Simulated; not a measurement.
Convergence notes, G0W0 on CaO (Fm-3m)

A 2-atom cell of CaO (Fm-3m) from a materials database, relaxed with r2SCAN; one-shot G0W0 without spin-orbit coupling. The values are computed, spin-unpolarised, and not measurements.

```cif
data_structure
_symmetry_space_group_name_H-M 'Fm-3m'
_symmetry_Int_Tables_number 225
_cell_length_a 4.7951
_cell_length_b 4.7951
_cell_length_c 4.7951
_cell_angle_alpha 90.000
_cell_angle_beta 90.000
_cell_angle_gamma 90.000
_cell_volume 110.25
loop_
_atom_site_label
_atom_site_type_symbol
_atom_site_symmetry_multiplicity
_atom_site_Wyckoff_symbol
_atom_site_fract_x
_atom_site_fract_y
_atom_site_fract_z
_atom_site_occupancy
Ca1 Ca 4 a 0.00000 0.00000 0.00000 1
O1 O 4 b 0.50000 0.00000 0.00000 1
```

Gaps are read over the mesh points alone. G0W0 here is at a finite number of bands, screening cutoff and k mesh, not at the basis limit.
```csv
start,potentials,frequency model,mesh,empty bands,screening cutoff (eV),Kohn-Sham gap (eV),G0W0 gap (eV)
PBE,PAW,contour deformation,6×6×6,82,120,3.65,5.78
PBE,PAW,contour deformation,6×6×6,204,220,3.65,5.96
PBE,PAW,contour deformation,6×6×6,375,300,3.65,6.03
HSE06,PAW,contour deformation,6×6×6,204,220,5.31,6.68
r2SCAN,PAW,contour deformation,6×6×6,204,220,4.20,6.22
PBE0,PAW,contour deformation,6×6×6,204,220,6.05,6.91
PBE,PAW,Godby-Needs pole,6×6×6,204,220,3.65,5.90
PBE,PAW,contour deformation,10×10×10,44,80,3.65,5.68
PBE,norm-conserving,contour deformation,6×6×6,204,220,3.65,5.88
```

The quasiparticle gap on this mesh is 6.03 eV (Γ to X), against 3.65 eV from PBE: +2.38 eV. Renormalisation factors Z lie between 0.74 and 0.83.

Raising bands and cutoff together moves the gap by +0.18 eV (120 to 220 eV), then +0.07 eV (220 to 300 eV); the last step is still large, so the basis limit isn't reached. Starting from HSE06 (5.31 eV against PBE's 3.65 eV) gives 6.68 eV, +0.72 eV from G0W0@PBE at the same screening cutoff. Starting from r2SCAN (4.20 eV against PBE's 3.65 eV) gives 6.22 eV, +0.26 eV from G0W0@PBE at the same screening cutoff. Starting from PBE0 (6.05 eV against PBE's 3.65 eV) gives 6.91 eV, +0.95 eV from G0W0@PBE at the same screening cutoff. The Godby-Needs plasmon pole differs from contour deformation by -0.06 eV. Norm-conserving potentials (wave cutoff 1240 eV against 420 eV) shift the quasiparticle gap by -0.08 eV and the PBE gap by 0.00 eV. r2SCAN runs take a wave cutoff of 500 eV.

Time and hardware: 9 timed runs behind this (inputs of 2 atoms) took 51 s to 9.5 min of wall time each (median 74 s), on one NVIDIA H100 GPU, with 2 threads of AMD EPYC 7R13 (Zen 3). The hosts were shared, and the program was a development build.
